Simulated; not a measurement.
# Ta: the effect of functional

Ta:

```
CELL_PARAMETERS angstrom
-1.65128 1.65128 1.65128
1.65128 -1.65128 1.65128
1.65128 1.65128 -1.65128
ATOMIC_POSITIONS crystal
Ta 0.00000 0.00000 0.00000
```

Alike in all runs:

| Quantity | Value |
| --- | --- |
| Program | unnamed code |
| Task | band structure |
| Potentials or basis | all-electron LAPW, scalar-relativistic |
| Cutoff | 262 eV (chosen from the basis error) |
| Basis error allowed | 0.001 eV/atom |
| k mesh | 11 × 11 × 11 |
| Occupations | fermi-dirac, width 0.05 eV |
| Spin | no spin polarisation |

Problem. One run gave: pressure -0.1 GPa. Which functional did it use?
A. LDA
B. PBE
C. PBEsol
D. r2SCAN

Solution. D.

```csv
functional,pressure (GPa)
PBEsol,-4.4
LDA,-9.5
r2SCAN,-0.1
PBE,2.5
```

Timing: 4 timed runs behind this took 6.8 to 10 s of wall time each, on one thread of Arm Neoverse V2. The hosts were shared, so the times are rough. The program was a development build.
